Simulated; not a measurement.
A run of the program:

File input.yaml:

```yaml
crystal:
  lattice:
    - [3.187, 0.0, 0.0]
    - [0.0, 3.187, 0.0]
    - [0.0, 0.0, 3.187]
  atoms:
    - { symbol: Ta, position: [0.5, 0.5, 0.5] }
    - { symbol: Ru, position: [0.0, 0.0, 0.0] }
hamiltonian:
  xc: pbesol
  pseudopotentials: { kind: paw }
kpoints:
  mp_grid: { grid: [8, 8, 8] }
scf:
  occupations: { method: fermi_dirac, width: 0.05 }
output:
  forces: true
  stress: true
elastic:
  mode: clamped_ion
  stencil: two_point
```

Potentials or basis: built-in PAW.

Command:

```sh
$ dft run input.yaml --threads 2 --pin off --max-ram 5632MiB --backend cpu --events-out ev --progress --plain --runs-dir out
```

Hardware: 2 threads of Arm Neoverse V1, on a shared host.

Q: How long does it take, and how much memory?

A: It took 8.4 s on 2 threads of Arm Neoverse V1, on a shared host, peak memory 0.36 GiB. Counts: scf iterations 38, plane waves 619, k points 35, bands 19.
